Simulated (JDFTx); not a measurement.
# SnS (Fm-3m) in JDFTx: density of states with PBEsol

Aim: the density of states of SnS with PBEsol.

Everything below comes from runs of JDFTx 1.7.0 (patched build). Logs are shortened: lines on timing, memory, paths and dates and some standing lists are left out, and cuts for length are marked. The log counts tension as positive stress, the text compression.

## (1) The undisturbed crystal

It takes space group Fm-3m (No. 225, cubic). Conventional cell: a = 5.800 Å, b = 5.800 Å, c = 5.800 Å, α = 90.00°, β = 90.00°, γ = 90.00°. Around Sn (site symmetry m-3m) lie 6 S at 2.90 Å. S (site symmetry m-3m) is surrounded by 6 Sn at 2.90 Å.

Measurements of this composition are mostly on another form, of space group No. 62.

## (2) Density of states, PBEsol (volume scaled by 0.96)

SnS.in reads:

```
lattice \
    0.0000000000     5.4061398474     5.4061398474 \
    5.4061398474     0.0000000000     5.4061398474 \
    5.4061398474     5.4061398474     0.0000000000
coords-type Cartesian
ion Sn     5.4061398474     5.4061398474     5.4061398474 1
ion S      0.0000000000     0.0000000000     0.0000000000 1

ion-species pseudo/Sn.upf
ion-species pseudo/S.upf
elec-cutoff 36 288
elec-ex-corr gga-PBEsol
kpoint-folding 8 8 8
elec-smearing Gauss 0.00091873305
elec-n-bands 16
electronic-SCF nIterations 100 energyDiffThreshold 1e-08
electronic-minimize nIterations 30 energyDiffThreshold 1e-7
converge-empty-states yes
forces-output-coords Cartesian
density-of-states Esigma 0.002 \
  Total \
  OrthoOrbital Sn 1 s \
  OrthoOrbital Sn 1 p \
  OrthoOrbital Sn 1 d \
  OrthoOrbital S 1 s \
  OrthoOrbital S 1 p

dump-name run.$VAR
dump End Ecomponents EigStats BandEigs Kpoints Forces Stress DOS
```

Potentials or basis: PseudoDojo-SR-PBEsol-0.4.1-standard with smoothed tails.

Command:

```console
$ jdftx -c 1 -i SnS.in -o SnS.out
```

The log of the run:

```text
*************** JDFTx 1.7.0 (patched build) ***************

[... 9 lines left out ...]
---------- Initializing the Grid ----------
R =
[            0      5.40614      5.40614  ]
[      5.40614            0      5.40614  ]
[      5.40614      5.40614            0  ]
unit cell volume = 316.003
G =
[  -0.581116   0.581116   0.581116  ]
[   0.581116  -0.581116   0.581116  ]
[   0.581116   0.581116  -0.581116  ]
Minimum fftbox size, Smin = [  60  60  60  ]
Chosen fftbox size, S = [  60  60  60  ]

---------- Initializing tighter grid for wavefunction operations ----------
R =
[            0      5.40614      5.40614  ]
[      5.40614            0      5.40614  ]
[      5.40614      5.40614            0  ]
unit cell volume = 316.003
G =
[  -0.581116   0.581116   0.581116  ]
[   0.581116  -0.581116   0.581116  ]
[   0.581116   0.581116  -0.581116  ]
Minimum fftbox size, Smin = [  44  44  44  ]
Chosen fftbox size, S = [  48  48  48  ]

---------- Exchange Correlation functional ----------
Initalized PBEsol GGA exchange.
Initalized PBEsol GGA correlation.

---------- Setting up pseudopotentials ----------
Width of ionic core gaussian charges (only for fluid interactions / plotting) set to 0

Reading pseudopotential file 'pseudo/Sn.upf':
  'Sn' pseudopotential, 'PBESOL' functional
  Generated using ONCVPSP code by D. R. Hamann
  14 valence electrons, 3 orbitals, 6 projectors, 1001 radial grid points, with lMax = 2
    4D    l: 2   occupation: 10.0   eigenvalue: -0.947846
    5S    l: 0   occupation:  2.0   eigenvalue: -0.389375
    5P    l: 1   occupation:  2.0   eigenvalue: -0.136297
  Core radius for overlap checks: 2.33 bohrs.

Reading pseudopotential file 'pseudo/S.upf':
  'S' pseudopotential, 'PBESOL' functional
  Generated using ONCVPSP code by D. R. Hamann
  6 valence electrons, 2 orbitals, 6 projectors, 1001 radial grid points, with lMax = 2
    3S    l: 0   occupation:  2.0   eigenvalue: -0.631879
    3P    l: 1   occupation:  4.0   eigenvalue: -0.256451
  Core radius for overlap checks: 1.58 bohrs.

Initialized 2 species with 2 total atoms.

Folded 1 k-points by 8x8x8 to 512 k-points.

---------- Setting up k-points, bands, fillings ----------
Reduced to 29 k-points under symmetry.
Computing the number of bands and number of electrons
Calculating initial fillings.
nElectrons:  20.000000   nBands: 16   nStates: 29

----- Setting up reduced wavefunction bases (one per k-point) -----
average nbasis = 3261.018 , ideal nbasis = 3260.165

----- Initializing Supercell corresponding to k-point mesh -----
Lattice vector linear combinations in supercell:
[   8   0   0  ]
[   0   8   0  ]
[   0   0   8  ]
Supercell lattice vectors:
[  0  43.2491  43.2491  ]
[  43.2491  0  43.2491  ]
[  43.2491  43.2491  0  ]

---------- Setting up ewald sum ----------
Optimum gaussian width for ewald sums = 2.455375 bohr.
Real space sum over 1331 unit cells with max indices [  5  5  5  ]
Reciprocal space sum over 2197 terms with max indices [  6  6  6  ]

---------- Allocating electronic variables ----------
Initializing wave functions:  linear combination of atomic orbitals
Note: number of bands (16) exceeds available atomic orbitals (13)
Sn pseudo-atom occupations:   s ( 2 )  p ( 2 )  d ( 10 )
S pseudo-atom occupations:   s ( 2 )  p ( 4 )
	FillingsUpdate:  mu: +0.388987850  nElectrons: 20.000000
LCAOMinimize: Iter:   0  F: -77.9406876218451572  |grad|_K:  3.458e-03  alpha:  1.000e+00
	FillingsUpdate:  mu: +0.379170089  nElectrons: 20.000000
LCAOMinimize: Iter:   1  F: -77.9605176660368215  |grad|_K:  4.574e-04  alpha:  3.732e-01  linmin: -3.560e-01  cgtest:  9.321e-01
LCAOMinimize: Encountered beta<0, resetting CG.
[... 4 lines of inner loops ...]
LCAOMinimize: Encountered beta<0, resetting CG.
	FillingsUpdate:  mu: +0.376369463  nElectrons: 20.000000
LCAOMinimize: Iter:   4  F: -77.9608363988371877  |grad|_K:  1.580e-07  alpha:  4.053e-01  linmin:  1.232e-03  cgtest: -3.316e-03
LCAOMinimize: Converged (|Delta F|<1.000000e-06 for 2 iters).

-------- Electronic minimization -----------
Will mix electronic density at each iteration.
	FillingsUpdate:  mu: +0.376369463  nElectrons: 20.000000
	FillingsUpdate:  mu: +0.357236245  nElectrons: 20.000000
SCF: Cycle:  0   F: -77.999781040887740   dF: -3.894e-02   |Residual|: 3.907e-02   |deigs|: 1.306e-01
	FillingsUpdate:  mu: +0.354331276  nElectrons: 20.000000
SCF: Cycle:  1   F: -78.002495265323205   dF: -2.714e-03   |Residual|: 1.298e-02   |deigs|: 8.820e-03
	FillingsUpdate:  mu: +0.353805233  nElectrons: 20.000000
SCF: Cycle:  2   F: -78.002617798021390   dF: -1.225e-04   |Residual|: 5.271e-03   |deigs|: 1.930e-03
	FillingsUpdate:  mu: +0.353862798  nElectrons: 20.000000
SCF: Cycle:  3   F: -78.002635327386741   dF: -1.753e-05   |Residual|: 6.670e-04   |deigs|: 9.359e-04
	FillingsUpdate:  mu: +0.353870670  nElectrons: 20.000000
SCF: Cycle:  4   F: -78.002637322628033   dF: -1.995e-06   |Residual|: 2.666e-04   |deigs|: 2.607e-04
	FillingsUpdate:  mu: +0.353915104  nElectrons: 20.000000
SCF: Cycle:  5   F: -78.002638188769282   dF: -8.661e-07   |Residual|: 1.690e-04   |deigs|: 3.441e-04
	FillingsUpdate:  mu: +0.353914839  nElectrons: 20.000000
SCF: Cycle:  6   F: -78.002638315224175   dF: -1.265e-07   |Residual|: 1.104e-04   |deigs|: 1.692e-04
	FillingsUpdate:  mu: +0.353911524  nElectrons: 20.000000
SCF: Cycle:  7   F: -78.002638407810167   dF: -9.259e-08   |Residual|: 3.730e-05   |deigs|: 4.738e-04
	FillingsUpdate:  mu: +0.353912430  nElectrons: 20.000000
SCF: Cycle:  8   F: -78.002638418463164   dF: -1.065e-08   |Residual|: 2.952e-05   |deigs|: 2.223e-04
	FillingsUpdate:  mu: +0.353913392  nElectrons: 20.000000
SCF: Cycle:  9   F: -78.002638425967262   dF: -7.504e-09   |Residual|: 1.281e-05   |deigs|: 2.183e-04
	FillingsUpdate:  mu: +0.353913751  nElectrons: 20.000000
SCF: Cycle: 10   F: -78.002638427103108   dF: -1.136e-09   |Residual|: 2.970e-06   |deigs|: 7.604e-05
SCF: Converged (|Delta E|<1.000000e-08 for 2 iters).

Setting wave functions to eigenvectors of Hamiltonian
Converging empty states (this may take a while):
EmptyStates: None of the convergence criteria satisfied.
|deigs|: 1.077e-03

# Stress tensor in Cartesian coordinates [Eh/a0^3]:
[   -2.238e-05            0            0  ]
[            0   -2.238e-05            0  ]
[            0            0   -2.238e-05  ]

# Ionic positions in cartesian coordinates:
ion Sn   5.406139847400000   5.406139847400000   5.406139847400000 1
ion S   0.000000000000000   0.000000000000000   0.000000000000000 1

# Forces in Cartesian coordinates:
force Sn  -0.000000000000000   0.000000000000000   0.000000000000000 1
force S   0.000000000000000   0.000000000000000  -0.000000000000000 1

# Energy components:
   Eewald =      -57.6549608889781027
       EH =       19.3660619863004868
     Eloc =      -56.5368286263339073
      Enl =      -20.6798581103955001
      Exc =      -24.9563088569767366
 Exc_core =       11.6773360740887462
       KE =       50.7819199951919060
-------------------------------------
     Etot =      -78.0026384271031077
       TS =        0.0000000000000000
-------------------------------------
        F =      -78.0026384271031077

IonicMinimize: Iter:   0  F: -78.002638427103108  |grad|_K:        nan
IonicMinimize: None of the convergence criteria satisfied after 0 iterations.

#--- Lowdin population analysis ---
# oxidation-state Sn +0.378
# oxidation-state S -0.314

Dumping 'run.eigStats' ...
	eMin: -0.451624 at state 20 ( [ +0.000000 +0.500000 +0.500000 ] spin 0 )
	HOMO: +0.337780 at state 4 ( [ +0.000000 +0.000000 +0.500000 ] spin 0 )
	mu  : +0.353914
	LUMO: +0.363709 at state 9 ( [ +0.000000 +0.125000 -0.375000 ] spin 0 )
	eMax: +0.783567 at state 20 ( [ +0.000000 +0.500000 +0.500000 ] spin 0 )
	HOMO-LUMO gap: +0.025930
	Optical gap  : +0.030766 at state 9 ( [ +0.000000 +0.125000 -0.375000 ] spin 0 )

WARNING: weighted densities of states are not symmetrized: those that the symmetries change (such as of
a px orbital, of one of several like atoms, of a slice or a sphere) need 'symmetries none'.
WARNING: the last solve of the electrons (or of bands or displaced states from it) ended unconverged.
Done!
[note: mu as printed may lie anywhere between the filled and the empty levels]
```

Run time: 1.9 min. Hardware: 1 thread of Arm Neoverse V1, shared host; peak memory 0.12 GiB.

Results:

| Item | Value |
| --- | --- |
| Free energy | -2122.5599 eV |
| Pressure | 0.7 GPa |
| Band gap on the k mesh | 0.71 eV, indirect (least direct gap 0.84 eV) |
| Loewdin charges | Sn +0.38; S -0.31 e |

States per cell in windows of 0.5 eV (zero at the valence-band top; states under -8 eV left out):
| from (eV) | total | S p | Sn s | Sn p | S s | Sn d |
| --- | --- | --- | --- | --- | --- | --- |
| -8.0 | 0.60 | 0.21 | 0.34 | 0.02 | 0.02 | 0.00 |
| -7.5 | 0.69 | 0.22 | 0.40 | 0.03 | 0.04 | 0.00 |
| -7.0 | 0.40 | 0.12 | 0.21 | 0.02 | 0.04 | 0.00 |
| -6.5 | 0.11 | 0.03 | 0.05 | 0.01 | 0.02 | 0.00 |
| -6.0 | 0.12 | 0.04 | 0.04 | 0.03 | 0.01 | 0.00 |
| -5.5 | 0.32 | 0.17 | 0.03 | 0.12 | 0.01 | 0.00 |
| -5.0 | 0.38 | 0.22 | 0.02 | 0.13 | 0.01 | 0.00 |
| -4.5 | 0.66 | 0.42 | 0.02 | 0.20 | 0.01 | 0.00 |
| -4.0 | 0.82 | 0.58 | 0.02 | 0.21 | 0.01 | 0.00 |
| -3.5 | 0.88 | 0.66 | 0.02 | 0.18 | 0.01 | 0.00 |
| -3.0 | 0.95 | 0.77 | 0.03 | 0.12 | 0.01 | 0.00 |
| -2.5 | 0.34 | 0.23 | 0.05 | 0.05 | 0.00 | 0.00 |
| -2.0 | 0.29 | 0.14 | 0.08 | 0.06 | 0.01 | 0.00 |
| -1.5 | 0.53 | 0.28 | 0.14 | 0.09 | 0.01 | 0.00 |
| -1.0 | 0.55 | 0.27 | 0.15 | 0.11 | 0.02 | 0.00 |
| -0.5 | 0.22 | 0.09 | 0.06 | 0.06 | 0.01 | 0.00 |
| 0.0 | 0.00 | 0.00 | 0.00 | 0.00 | 0.00 | 0.00 |
| 0.5 | 0.08 | 0.02 | 0.01 | 0.04 | 0.01 | 0.00 |

Caveat: the empty levels aren't tightly converged; spin-orbit coupling is left out, which moves the levels of the heavy elements.
